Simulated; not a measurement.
Hf: the change of pressure with volume per atom

All results are calculated. Periodic Kohn-Sham DFT of a crystal at fixed atoms; pressure and stress are positive in compression; the energy is the free energy less that of spherical unpolarised free atoms; site moments are those in the method's own spheres, positive along +z.

Cell of the first row (space group Im-3m, No. 229):
```
CELL_PARAMETERS angstrom
-1.77440 1.77440 1.77440
1.77440 -1.77440 1.77440
1.77440 1.77440 -1.77440
ATOMIC_POSITIONS crystal
Hf 0.00000 0.00000 0.00000
```

Settings of every row: method frozen-core PAW; functional PBE; relativity scalar; k mesh 16x16x16; filling fermi-dirac; smearing width 0.08 eV; wave cutoff 420 eV; paw set soft_2.

Atom start moment: 0 on all atoms.

Limits: no spin-orbit coupling on heavy atoms.

```
row  volume per atom (Å³)  pressure (GPa)
  1                22.347          -0.136
  2                22.935           -2.59
  3                23.523          -4.781
  4                24.111               ?
  5                24.699          -8.494
```

Question: what pressure should row 4 give?

Worked fit of pressure. Take u = (V_r/V)^(2/3) − 1 with V_r = 23.229 Å³ an atom, which is twice the finite (Eulerian) strain; such expansions in the strain, on which the Birch-Murnaghan equation of state is built, carry the rest volume and the bulk modulus. The shown rows have u = 0.02614, 0.00853, -0.00835, -0.04008. Least squares give pressure = −3.7161 + 129.935 × u + 267.75 × u² GPa; a straight line predicts inner rows, each left out in turn, worse (root mean square 0.18 against 0.0035 GPa). The rows lie off it by 0.001, -0.002, 0.001, 0.000. The withheld row has u = -0.02454, so the fit gives −3.7161 + 129.935 × (-0.02454) + 267.75 × (-0.02454)² = -6.743 GPa.

The calculation gave -6.741 GPa. The fit lies 0.002 GPa (0.024 % of the column's range) below it; its largest miss of a shown row is 0.002 GPa.

Timing: 5 timed runs behind this took 4.3 to 10 s of wall time each (median 4.4 s), on one thread (processor not recorded). The program was a development build.
